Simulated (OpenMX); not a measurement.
**TaP: equation of state with LDA**

The system is TaP.

```xyz
4
Lattice="-1.6625 1.6625 5.7007 1.6625 -1.6625 5.7007 1.6625 1.6625 -5.7007" Properties=species:S:1:pos:R:3 pbc="T T T"
Ta    0.0000    0.0000    8.5463
Ta    1.6625    0.0000    5.6960
P     0.0000    0.0000    1.8974
P     0.0000    1.6625    4.7477
```

The cell is a database's computed one.

- Program: OpenMX 3.8.5
- Task: equation of state
- Functional: LDA
- Potentials or basis: OpenMX 2013 LDA set, Ta7.0-s3p2d2f1, P7.0-s2p2d1f1, fixed grid of 40 × 40 × 28 points
- k mesh: 11 × 11 × 11
- Occupations: fermi-dirac, width 0.05 eV
- Spin: no spin polarisation

| Property | Result |
| --- | --- |
| Equilibrium volume | 15.18 Å³/atom |
| Bulk modulus at fixed shape and positions | 231 GPa |
| Pressure derivative of the bulk modulus | 4.3 |

Energy against volume, from the lowest point:
```tsv
volume (Å³/atom)	energy (meV/atom)
14.811	6.75
15.126	0.00
15.441	2.86
15.756	14.33
16.071	33.54
16.386	59.67
16.702	91.96
```

Caveat: volumes in these bases differ from converged ones by about 1 %, for some elements by several; the cell was scaled at fixed shape and fractional positions, which overstates the stiffness of a crystal with free parameters, most of all of layers and chains; the basis of atomic orbitals isn't converged, which shifts pressures, moduli and gaps. The run has no spin-orbit coupling, so splittings on Ta are missing.
